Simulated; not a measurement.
**LiBr: the effect of functional**

Crystal: LiBr.

```
CELL_PARAMETERS angstrom
0.00000 2.76887 2.76887
2.76887 0.00000 2.76887
2.76887 2.76887 0.00000
ATOMIC_POSITIONS crystal
Br 0.50000 0.50000 0.50000
Li 0.00000 0.00000 0.00000
```

The cell isn't the ideal one: volume scaled by 1.02.

Alike in all runs:

| Quantity | Value |
| --- | --- |
| Program | unnamed code |
| Task | single point |
| Potentials or basis | all-electron LAPW, scalar-relativistic |
| Basis error allowed | 0.001 eV/atom |
| k mesh | 8 × 8 × 8 |
| Occupations | fermi-dirac, width 0.05 eV |
| Spin | no spin polarisation |

Task: One run gave: gap on the mesh 4.68 eV; pressure -1.7 GPa. Which functional did it use?
A. PBEsol
B. r2SCAN
C. LDA

Result: A.

```tsv
functional	cutoff	gap on the mesh (eV)	pressure (GPa)
LDA	140 eV (chosen from the basis error)	4.56	-3.2
PBEsol	139 eV (chosen from the basis error)	4.68	-1.7
r2SCAN	139 eV (chosen from the basis error)	5.73	-0.8
```

Wall-clock times with 2 atoms in the input: LDA single point, 2.1 s; PBEsol single point, 2.2 s; r2SCAN single point, 3.1 s. They ran on one thread of Intel Xeon Platinum 8488C (Sapphire Rapids). The times give a sense of scale, and aren't a controlled comparison. The hosts were shared, and the program was a development build.
